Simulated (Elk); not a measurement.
The system is Se.

```xyz
3
Lattice="4.3662 0.0000 0.0000 -2.1831 3.7812 0.0000 0.0000 0.0000 4.9536" Properties=species:S:1:pos:R:3 pbc="T T T"
Se    1.6910    2.9289    0.0000
Se   -0.4921    0.8523    3.3024
Se    0.9841    0.0000    1.6512
```

Base run:

| Quantity | Value |
| --- | --- |
| Program | Elk 11.2.3 (patched build) |
| Functional | PBE |
| Potentials or basis | APW+lo |
| rgkmax | 8 |
| k mesh | 7 × 7 × 6 |
| Occupations | fermi-dirac, width 0.05 eV |
| Spin | no spin polarisation |

Its results: band gap on the k mesh 1.21 eV, indirect (least direct gap 1.47 eV).

Question: The run is repeated on the same cell with these changes: functional from PBE to TB-mBJ. What comes out?

Answer: Band gap on the k mesh 1.60 eV, indirect (least direct gap 1.86 eV).

Caveats: the mesh misses the band edges, which the band path finds closer together; this is a model potential without an energy functional, so only levels have meaning (some runs).

Not every run made on this cell is shown here.

Wall-clock times with 3 atoms in the input: PBE band structure, 51 s; TB-mBJ band structure, 3.2 min. They ran on 8 threads of Arm Neoverse V2. Launch command: `OMP_NUM_THREADS=8 elk`. This isn't a like-for-like benchmark. The hosts were shared with other jobs, which can slow a run.
